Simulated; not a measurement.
Trial structures of SiC: starts and ends

The calculation used DFT PBE, scalar-relativistic, plane waves, PAW. Settings: cutoff 420 eV, Γ-centred meshes spaced at most about 0.3 Å⁻¹, and about 0.25 Å⁻¹ or finer for metals (2π included), Gaussian smearing. No spin polarisation in the final relaxations.

Each guess was relaxed in cell and atoms at zero pressure, within the symmetry of its start. All energies are static (0 K, no zero-point motion). Coordination counts C atoms around Si (those within 1.25 times the shortest such distance or 1.15 times the sum of covalent radii).

```csv
guess,made from,start group,V start (Å³/atom),end group,V end (Å³/atom),coordination at the end,gap on mesh (eV),E over the lowest end (meV/atom)
1,WN type,Fm-3m,11.3,?,?,?,?,?
2,a cell as deposited in COD,P6_3mc,10.3,P6_3mc (wurtzite),10.5,Si 4,2.31,3
3,random cell,Cmmm,14.2,Cmmm,12.8,Si 4,0,1303
4,a cell as deposited in COD,F-43m,10.3,F-43m (zinc blende),10.5,Si 4,1.37,0
5,WC type,P-6m2,11.3,P-6m2 (tungsten carbide),9.1,Si 6,0,1304
```

Guess 1 as it starts:

```cif
data_structure
_symmetry_space_group_name_H-M 'P 1'
_symmetry_Int_Tables_number 1
_cell_length_a 3.1770
_cell_length_b 3.1770
_cell_length_c 3.1770
_cell_angle_alpha 60.000
_cell_angle_beta 60.000
_cell_angle_gamma 60.000
_cell_volume 22.67
loop_
_atom_site_label
_atom_site_type_symbol
_atom_site_fract_x
_atom_site_fract_y
_atom_site_fract_z
_atom_site_occupancy
Si1 Si 0.00000 0.00000 0.00000 1
C1 C 0.50000 0.50000 0.50000 1
```

Question: Fill in the missing row: what does this guess relax into, and where does it rank?

Answer: It ends in the rock salt type, space group Fm-3m (No. 225), with a = 4.057 Å, 8.3 Å³/atom and no gap. It lies 0.74 eV/atom over the lowest end, above guess 2 and below guess 3. Counting C atoms around Si, this end has Si 6 and the lowest (guess 4) has Si 4.

```cif
data_structure
_symmetry_space_group_name_H-M 'Fm-3m'
_symmetry_Int_Tables_number 225
_cell_length_a 4.0569
_cell_length_b 4.0569
_cell_length_c 4.0569
_cell_angle_alpha 90.000
_cell_angle_beta 90.000
_cell_angle_gamma 90.000
_cell_volume 66.77
loop_
_atom_site_label
_atom_site_type_symbol
_atom_site_symmetry_multiplicity
_atom_site_Wyckoff_symbol
_atom_site_fract_x
_atom_site_fract_y
_atom_site_fract_z
_atom_site_occupancy
Si1 Si 4 a 0.00000 0.00000 0.00000 1
C1 C 4 b 0.50000 0.00000 0.00000 1
```

Energies over the elements count from the elements' standard structures at the same level, with no fitted energy shifts.

Question: Is the lowest end bound against the elements?

Answer: Yes: its formation energy is −0.203 eV/atom. Whether it is stable depends on the other phases of the system, which aren't compared here.

The k mesh leaves some 4 meV/atom of noise in the energy of each metallic cell. Weakly bound directions are ill-defined at this level, which has no dispersion term (Cmmm), and this can change margins and order among such cells. Kohn–Sham gaps at this level usually fall short of measured ones. The reference form of C is held partly by dispersion forces, which this level lacks. Cells relaxed within their symmetry can be saddle points. Some candidate types were left out of the draw beforehand, so a known form may be missing.

The two tetrahedral ends lie far below the rest because four sp³ bonds per atom use all the valence electrons of Si and C, filling the bonding states and leaving a gap. Zinc blende and wurtzite differ only in stacking, hence the mere 3 meV/atom between them. The gap responds much more strongly, since the conduction-band minimum of SiC is sensitive to stacking.

Fourfold coordination alone isn't enough: the Cmmm end also has it, yet is gapless and very high in energy, probably because its bond angles are far from tetrahedral. Six neighbours force the same electrons into more, weaker bonds. Of the two sixfold ends, rock salt is both denser and lower in energy than the tungsten carbide type, whose prismatic coordination probably lacks the d-electron bonding that favours it in transition-metal carbides. Its density also fits rock salt's known role as the high-pressure form. Zinc blende isn't shown to be the ground state, as the common 4H and 6H polytypes are not among the ends.

Time and hardware: 5 of the runs behind this (PBE cell relaxation; inputs of 2 to 4 atoms) needed 3.1 to 55 s of wall time each (median 14 s), on one thread of Arm Neoverse V2. Launch command: `dft run input.yaml --threads 1 --pin off --max-ram 2560MiB --backend cpu --events-out ev --progress --plain --runs-dir out`. The hosts were shared, so the times are rough. The program was a development build.
